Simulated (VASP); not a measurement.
# AlAu (Pm-3m) in VASP: a series of runs

Aim: see how the results for AlAu move with the level of theory and the settings. Levels: LDA, r2SCAN, PBEsol. Tasks: relaxation of cell and atoms.

All numbers are computed with VASP 6.6.1; they aren't measurements. Logs are shortened: lines on timing, memory, paths and dates and some standing lists are left out, and cuts for length are marked.

## (1) The crystal as given

Symmetry: Pm-3m, No. 221, cubic system. The conventional cell has a = 3.224 Å, b = 3.224 Å, c = 3.224 Å, α = 90.00°, β = 90.00°, γ = 90.00°. Au (site symmetry m-3m) has 8 Al at 2.79 Å as nearest neighbours. Around Al (site symmetry m-3m) lie 8 Au at 2.79 Å.

The cell comes from a database or a generator and needn't be the stable form of this composition.

## (2) Relaxation of cell and atoms, LDA

The input, INCAR:

```
SYSTEM = AlAu
ALGO     = Fast           ! electronic algorithm
EDIFF    = 1E-7           ! SCF threshold, eV
EDIFFG   = -0.005         ! ionic threshold
ENCUT    = 600            ! plane-wave cutoff, eV
IBRION   = 2              ! ionic algorithm
ISIF     = 3              ! what is computed and relaxed
ISMEAR   = -1             ! smearing method
LASPH    = .True.         ! aspherical terms in the spheres
LCHARG   = .False.        ! write CHGCAR
LREAL    = .False.        ! projectors in reciprocal space
LWAVE    = .False.        ! write WAVECAR
NELM     = 60             ! most SCF steps
NSW      = 60             ! ionic steps
PREC     = Accurate       ! precision mode
SIGMA    = 0.05           ! smearing width, eV
```

The input, KPOINTS:

```
k-points
0
Gamma
  8 8 8
  0 0 0
```

The input, POSCAR:

```
AlAu
1.0
    3.2239420000      0.0000000000      0.0000000000
    0.0000000000      3.2239420000      0.0000000000
    0.0000000000      0.0000000000      3.2239420000
Au Al
1 1
Direct
    0.5000000000      0.5000000000      0.5000000000
    0.0000000000      0.0000000000      0.0000000000
```

Potentials or basis: VASP PAW LDA potentials, release 64 (Au, Al).

The run is started by

```
$ cat potpaw_LDA.64/Au/POTCAR potpaw_LDA.64/Al/POTCAR > POTCAR
$ mpirun -np 1 vasp_std > vasp.out
```

OUTCAR:

```text
SYSTEM = AlAu
   EDIFF = 1E-7
   EDIFFG = -0.005
   ENCUT = 600
   IBRION = 2
   ISIF = 3
   ISMEAR = -1
   LASPH = .True.
   LREAL = .False.
   NELM = 60
   NSW = 60
   PREC = Accurate

 ion  position               nearest neighbor table
   1  0.500  0.500  0.500-   2 2.79   2 2.79   2 2.79   2 2.79   2 2.79   2 2.79   2 2.79   2 2.79

   2  0.000  0.000  0.000-   1 2.79   1 2.79   1 2.79   1 2.79   1 2.79   1 2.79   1 2.79   1 2.79

  LATTYP: Found a simple cubic cell.
 ALAT       =     3.2239420000

  Lattice vectors:

 A1 = (   3.2239420000,   0.0000000000,   0.0000000000)
 A2 = (   0.0000000000,   3.2239420000,   0.0000000000)
 A3 = (   0.0000000000,   0.0000000000,   3.2239420000)

Analysis of symmetry for initial positions (statically):
=====================================================================
 Subroutine PRICEL returns:
 Original cell was already a primitive cell.

 Routine SETGRP: Setting up the symmetry group for a
 simple cubic supercell.

 Subroutine GETGRP returns: Found 48 space group operations
 (whereof 48 operations were pure point group operations)
 out of a pool of 48 trial point group operations.

The static configuration has the point symmetry O_h .

Analysis of symmetry for dynamics (positions and initial velocities):
=====================================================================
 Subroutine PRICEL returns:
 Original cell was already a primitive cell.

 Routine SETGRP: Setting up the symmetry group for a
 simple cubic supercell.

 Subroutine GETGRP returns: Found 48 space group operations
 (whereof 48 operations were pure point group operations)
 out of a pool of 48 trial point group operations.

The dynamic configuration has the point symmetry O_h .

 Subroutine INISYM returns: Found 48 space group operations
 (whereof 48 operations are pure point group operations),
 and found     1 'primitive' translations

----------------------------------------------------------------------------------------

                                     Primitive cell

  volume of cell :      33.5090

  direct lattice vectors                    reciprocal lattice vectors
     3.223942000  0.000000000  0.000000000     0.310179277  0.000000000  0.000000000
     0.000000000  3.223942000  0.000000000     0.000000000  0.310179277  0.000000000
     0.000000000  0.000000000  3.223942000     0.000000000  0.000000000  0.310179277

  length of vectors
     3.223942000  3.223942000  3.223942000     0.310179277  0.310179277  0.310179277

  position of ions in fractional coordinates (direct lattice)
     0.500000000  0.500000000  0.500000000
     0.000000000  0.000000000  0.000000000

  ion indices of the primitive-cell ions
   primitive index   ion index
                 1           1
                 2           2

----------------------------------------------------------------------------------------

 KPOINTS: k-points

Automatic generation of k-mesh.
 Grid dimensions read from file:
 generate k-points for:    8    8    8

 Generating k-lattice:

  Cartesian coordinates                     Fractional coordinates (reciprocal lattice)
     0.038772410  0.000000000  0.000000000     0.125000000  0.000000000  0.000000000
     0.000000000  0.038772410  0.000000000     0.000000000  0.125000000  0.000000000
     0.000000000  0.000000000  0.038772410     0.000000000  0.000000000  0.125000000

  Length of vectors
     0.038772410  0.038772410  0.038772410

  Shift w.r.t. Gamma in fractional coordinates (k-lattice)
     0.000000000  0.000000000  0.000000000

 Subroutine IBZKPT returns following result:
 ===========================================

 Found     35 irreducible k-points:

 Following reciprocal coordinates:
            Coordinates               Weight
  0.000000  0.000000  0.000000      1.000000
  0.125000  0.000000  0.000000      6.000000
  0.250000  0.000000  0.000000      6.000000
  0.375000  0.000000  0.000000      6.000000
  0.500000  0.000000  0.000000      3.000000
  0.125000  0.125000  0.000000     12.000000
[... 16 lines left out ...]
  0.375000  0.375000  0.125000     24.000000
  0.500000  0.375000  0.125000     24.000000
 [... further k-points ...]
   k-points           NKPTS =     35   k-points in BZ     NKDIM =     35   number of bands    NBANDS=     11
   number of dos      NEDOS =    301   number of ions     NIONS =      2
   total plane-waves  NPLWV =  21952
   dimension x,y,z NGX =    28 NGY =   28 NGZ =   28
   dimension x,y,z NGXF=    56 NGYF=   56 NGZF=   56
   ions per type =               1   1
   NGX,Y,Z   is equivalent  to a cutoff of  14.44, 14.44, 14.44 a.u.
   NGXF,Y,Z  is equivalent  to a cutoff of  28.88, 28.88, 28.88 a.u.
 SYSTEM =  AlAu
   PREC   = accura    normal or accurate (medium, high low for compatibility)
   ISTART =      0    job   : 0-new  1-cont  2-samecut
   ICHARG =      2    charge: 1-file 2-atom 10-const
   ISPIN  =      1    spin polarized calculation?
   LNONCOLLINEAR =      F non collinear calculations
   LSORBIT =      F    spin-orbit coupling
   LASPH  =      T    aspherical Exc in radial PAW
   ENCUT  =  600.0 eV  44.10 Ry    6.64 a.u.   6.44  6.44  6.44*2*pi/ulx,y,z
   NELM   =     60;   NELMIN=  2; NELMDL= -5     # of ELM steps
   EDIFF  = 0.1E-06   stopping-criterion for ELM
   LREAL  =      F    real-space projection
   EDIFFG = -.5E-02   stopping-criterion for IOM
   NSW    =     60    number of steps for IOM
   IBRION =      2    ionic relax: 0-MD 1-quasi-New 2-CG
   NFREE  =      1    steps in history (QN), initial steepest desc. (CG)
   ISIF   =      3    stress and relaxation
   ISYM   =      2    0-nonsym 1-usesym 2-fastsym
   POTIM  = 0.5000    time-step for ionic-motion
   TEBEG  =    0.0;   TEEND  =   0.0 temperature during run
   PSTRESS=    0.0 pullay stress
   NELECT =      14.0000    total number of electrons
   NUPDOWN=      -1.0000    fix difference up-down
   EMIN   =  10.00;   EMAX   =-10.00  energy-range for DOS
   EFERMI =   0.00;   METHOD = LEGACY
   ISMEAR =    -1;   SIGMA  =   0.05  broadening in eV -4-tet -1-fermi 0-gaus
   EFERMI_NEDOS =   21; number of points for ismear=-14 and -15
   IALGO  =     68    algorithm
   IMIX   =      4    mixing-type and parameters
     AMIX     =   0.40;   BMIX     =  1.00
     AMIX_MAG =   1.60;   BMIX_MAG =  1.00
  volume/ion in A,a.u.               =      16.75       113.06
  Fermi-wavevector in a.u.,A,eV,Ry     =   1.223856  2.312752 20.379123  1.497823
  Thomas-Fermi vector in A             =   2.358952
   LORBIT       =      0    0 simple, 1 ext, 2 COOP (PROOUT), +10 PAW based schemes
   GGA     = CA    functional components
   LHFCALC =     F    Hartree Fock is set to
   AEXX    =    0.0000 exact exchange contribution
   IVDW    =     0    specifies the selected vdW correction
   LEPSILON=     F    determine dielectric tensor
   LRPA    =     F    only Hartree local field effects (RPA)
 conjugate gradient relaxation of ions
 non-spin polarized calculation
 RMM-DIIS sequential band-by-band and
  energy-cutoff  :      600.00
  volume of cell :       33.51
 maximum number of plane-waves:      1141
 NGX is ok and might be reduce to    28
   NGX = 13   NGY = 13   NGZ = 13

--------------------------------------- Ionic step        1  -------------------------------------------

 number of electron      14.0000000 magnetization

 Free energy of the ion-electron system (eV)
  ---------------------------------------------------
  ext. energy  EPLUGINS =         0.00000000
  ---------------------------------------------------
  free energy    TOTEN  =        -9.15772391 eV

  energy without entropy =       -9.14996793  energy(sigma->0) =       -9.15384592

 E-fermi :   9.3787     XC(G=0): -11.6935

 val. band max:        9.3687945732   @ k =   0.5000   0.5000   0.3750
 cond. band min:       9.4064793665   @ k =   0.5000   0.3750   0.0000
 fundamental gap:      0.0376847933
 Fermi energy:         9.3787172538

 k-point     1 :       0.0000    0.0000    0.0000
  band No.  band energies     occupation
      1      -1.9319      2.00000
      2       2.7783      2.00000
      3       2.7783      2.00000
      4       4.6482      2.00000
      5       4.6482      2.00000
      6       4.6482      2.00000
      7      12.1679      0.00000
      8      12.1679      0.00000
      9      12.1679      0.00000
     10      15.8772      0.00000
     11      16.8455      0.00000

 k-point     2 :       0.1250    0.0000    0.0000
  band No.  band energies     occupation
      1      -1.6783      2.00000
      2       2.8260      2.00000
      3       2.8724      2.00000
      4       4.4981      2.00000
      5       4.4981      2.00000
      6       4.6645      2.00000
      7      10.5297      0.00000
      8      12.5562      0.00000
      9      12.5562      0.00000
     10      16.3625      0.00000
     11      16.5906      0.00000
[... 366 lines left out ...]
 POSITION                                       TOTAL-FORCE (eV/Angst)
 -----------------------------------------------------------------------------------
      1.54961      1.54961      1.54961        -0.000000     -0.000000      0.000000
      0.00000      0.00000      0.00000         0.000000      0.000000      0.000000
 -----------------------------------------------------------------------------------
    total drift:                                0.000000      0.000000      0.000000

  FREE ENERGIE OF THE ION-ELECTRON SYSTEM (eV)
  ---------------------------------------------------
  free  energy   TOTEN  =        -9.1769054392 eV

  energy  without entropy=       -9.1678358861  energy(sigma->0) =       -9.17237066

--------------------------------------- Ionic step        3  -------------------------------------------

 number of electron      14.0000001 magnetization

 Free energy of the ion-electron system (eV)
  ---------------------------------------------------
  ext. energy  EPLUGINS =         0.00000000
  ---------------------------------------------------
  free energy    TOTEN  =        -9.21406545 eV

  energy without entropy =       -9.20665002  energy(sigma->0) =       -9.21035773

 E-fermi :  10.3822     XC(G=0): -12.0205

 val. band max:       10.2997404660   @ k =   0.5000   0.5000   0.3750
 cond. band min:      10.4133521012   @ k =   0.5000   0.3750   0.0000
 fundamental gap:      0.1136116351
 Fermi energy:        10.3821773528

 k-point     1 :       0.0000    0.0000    0.0000
  band No.  band energies     occupation
      1      -1.5831      2.00000
      2       3.2722      2.00000
      3       3.2722      2.00000
      4       5.3910      2.00000
      5       5.3910      2.00000
      6       5.3910      2.00000
      7      13.1973      0.00000
      8      13.1973      0.00000
      9      13.1973      0.00000
     10      17.6463      0.00000
     11      17.9893      0.00000

 k-point     2 :       0.1250    0.0000    0.0000
  band No.  band energies     occupation
      1      -1.3157      2.00000
      2       3.3260      2.00000
      3       3.3774      2.00000
      4       5.2213      2.00000
      5       5.2213      2.00000
      6       5.4096      2.00000
      7      11.5570      0.00000
      8      13.6135      0.00000
      9      13.6135      0.00000
     10      17.6754      0.00000
     11      17.9154      0.00000
[... 330 lines left out ...]
 POSITION                                       TOTAL-FORCE (eV/Angst)
 -----------------------------------------------------------------------------------
      1.57645      1.57645      1.57645        -0.000000     -0.000000      0.000000
      0.00000      0.00000      0.00000         0.000000      0.000000      0.000000
 -----------------------------------------------------------------------------------
    total drift:                                0.000000      0.000000      0.000000

  FREE ENERGIE OF THE ION-ELECTRON SYSTEM (eV)
  ---------------------------------------------------
  free  energy   TOTEN  =        -9.2140654495 eV

  energy  without entropy=       -9.2066500155  energy(sigma->0) =       -9.21035773

 reached required accuracy - stopping structural energy minimisation
```

It took 23 s on 1 thread of Intel Xeon Platinum 8488C (Sapphire Rapids), shared host; peak memory 0.16 GiB.

Results:

```yaml
Free_energy: -9.2141 eV
Relaxed_volume: 15.67 Å³/atom
Relaxed_cell: a = 3.153 Å, b = 3.153 Å, c = 3.153 Å, α = 90.00°, β = 90.00°, γ = 90.00°
Space_group_after_relaxing_to_0.05_Å: Pm-3m (No. 221)
Energy_gained_by_relaxing: 28.2 meV/atom
Ionic_steps: 3
Pressure_after_relaxing: -0.1 GPa
Band_gap_on_the_k_mesh: none (metal or under the smearing width)
```

The path:
```
step  energy change (eV)  largest force (eV/Å)  pressure (GPa)  volume (Å³)
   1              0.0000                0.0000           -7.67        33.51
   2             -0.0192                0.0000            7.99        29.77
   3             -0.0563                0.0000           -0.05        31.34
```

Final structure:
```
Au Al
1.0
     3.15290    0.00000    0.00000
     0.00000    3.15290    0.00000
     0.00000    0.00000    3.15290
Au Al
1 1
Direct
  0.50000 0.50000 0.50000
  0.00000 0.00000 0.00000
```

Spin-orbit coupling is left out, which matters for the levels of Au.

(Part 1 of 2 ends here.)
